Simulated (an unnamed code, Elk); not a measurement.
**MnO: Fourier components of the all-electron density**

```
CELL_PARAMETERS angstrom
0.00000 2.22200 2.22200
2.22200 0.00000 2.22200
2.22200 2.22200 0.00000
ATOMIC_POSITIONS crystal
Mn 0.00000 0.00000 0.00000
O 0.50000 0.50000 0.50000
```

Atoms are numbered in the order listed.

The cell is COD entry 1514105, as deposited and not checked against the literature; nothing was relaxed.

Semilocal functionals without U often leave such compounds metallic or with too small a gap, and the real magnetic order may differ.

Runs of this kind can end on a higher state of the open shell or of the magnetic order, so this needn't be the ground state of the method.

Level of theory: DFT, PBE, all-electron APW+lo, Dirac cores, scalar-relativistic bands (Elk 11.2.3 with local patches).

Settings: a Γ-centred 11×11×11 k mesh, Fermi–Dirac smearing of 0.0272 eV, R·Kmax = 8 on the mean sphere radius, lmax = 10, spin-polarised from start moments Mn1 up, ending with a cell moment of 4.79 μB; the unnamed code's LAPW agrees with Elk's plain run of this crystal in finding no gap and within 0.2 μB a magnetic atom in the moment (where the two part, Elk's levels and gaps are left out).

|F| is in electrons for the cell listed above (2 atoms), for atoms at rest (no thermal factor, no anomalous dispersion); h k l refer to that cell's reciprocal vectors, one member of each set of equal d and |F|. The magnetic column is the Fourier component of the spin density alone, without orbital moment.

| h k l | count | d (Å) | sin θ/λ (1/Å) | F modulus (e) | magnetic F modulus (μB) |
| --- | --- | --- | --- | --- | --- |
| 1 0 0 | 8 | 2.5657 | 0.195 | 13.26 | 2.834 |
| 0 1 1 | 6 | 2.2220 | 0.225 | 23.60 | 2.741 |
| 1 -1 0 | 12 | 1.5712 | 0.318 | 19.15 | 1.760 |
| 1 -1 1 | 24 | 1.3399 | 0.373 | ? | ? |
| 0 0 2 | 8 | 1.2829 | 0.390 | 16.38 | 1.191 |
| 2 2 0 | 6 | 1.1110 | 0.450 | ? | ? |
| 2 -1 0 | 24 | 1.0195 | 0.490 | 8.66 | 0.552 |
| 1 2 -1 | 24 | 0.9937 | 0.503 | ? | ? |
| 3 1 0 | 24 | 0.9071 | 0.551 | 12.08 | 0.397 |
| 1 -2 -2 | 24 | 0.8552 | 0.585 | 7.47 | 0.262 |
| 3 3 3 | 8 | 0.8552 | 0.585 | 7.48 | 0.273 |
| 2 0 -2 | 12 | 0.7856 | 0.636 | 10.66 | 0.188 |

Problem. Fill in the row 1 -1 1.

Solution. |F| = 10.52 e, magnetic 1.135 μB.

Problem. Fill in the row 2 2 0.

Solution. |F| = 14.51 e, magnetic 0.787 μB.

Problem. Fill in the row 1 2 -1.

Solution. |F| = 13.12 e, magnetic 0.559 μB.

Problem. What is F(000)?

Solution. The number of electrons in the cell, 33.

Wall time of the runs with 2 atoms in the input: unnamed code, 41 s on one thread (processor not recorded). The unnamed code was a development build.
